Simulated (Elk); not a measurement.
ScCu: near-edge spectrum at the Cu L3 edge

```
Sc Cu
1.0
     3.25600    0.00000    0.00000
     0.00000    3.25600    0.00000
     0.00000    0.00000    3.25600
Sc Cu
1 1
Direct
  0.50000 0.50000 0.50000
  0.00000 0.00000 0.00000
```

Atoms are numbered in the order listed.

The cell is COD entry 1523972, as deposited and not checked against the literature; nothing was relaxed.

The calculation used DFT, PBE, all-electron APW+lo, Dirac cores, scalar-relativistic bands with second-variational spin-orbit coupling in Elk 11.2.3 with local patches.

The runs use a Γ-centred 9×9×9 k mesh, Fermi–Dirac smearing of 0.272 eV, R·Kmax = 8 on the mean sphere radius, lmax = 10, no spin polarisation; no run of a second program bears this one out, and levels, gaps and moments can depend on Elk's basis and start; second-variational spin–orbit splittings of p shells run somewhat low.

The Cu 2p shell is put among the bands by a local orbital, and Im ε is summed over dipole transitions between independent particles: no core hole and no many-body shifts, Lorentzian width 0.27 eV, then smoothed by a Gaussian of σ = 0.45 eV. The mean is that of the xx, yy and zz components. Energies count from the threshold (the core level to the lowest empty state), 909 eV on the Kohn–Sham scale; measured edges lie higher. Transitions from the deeper spin–orbit partner start 20.2 eV higher and lie outside the range shown. Heights depend on the basis, and the smearing of the occupations adds weight just under the threshold. Peak positions grow less certain, by 1 to 2 eV, past some 12 eV over an onset, and fine ripples come from the finite k mesh.

Intensity scaled to 100 at the maximum of the mean:

| E − threshold (eV) | mean |
| --- | --- |
| -1.4 | 11 |
| -0.2 | 59 |
| 1.0 | 95 |
| 2.2 | 93 |
| 3.4 | 64 |
| 4.6 | 28 |
| 5.8 | 23 |
| 7.0 | 33 |
| 8.2 | 39 |
| 9.4 | 39 |
| 10.6 | 42 |
| 11.7 | 53 |
| 12.9 | 62 |
| 14.1 | 52 |
| 15.3 | 38 |
| 16.5 | 43 |
| 17.7 | 50 |

(1) List the distinct peaks of the mean spectrum (prominence of 5 units or more within this range), on the full energy grid.

Results:

(1) 0.6 eV (100), 2.6 eV (99), 12.7 eV (63).

Cost: the Elk run behind this (2 atoms in its input) took 9.6 min of wall time on one thread (processor not recorded). Launch command: `OMP_NUM_THREADS=1 elk`.
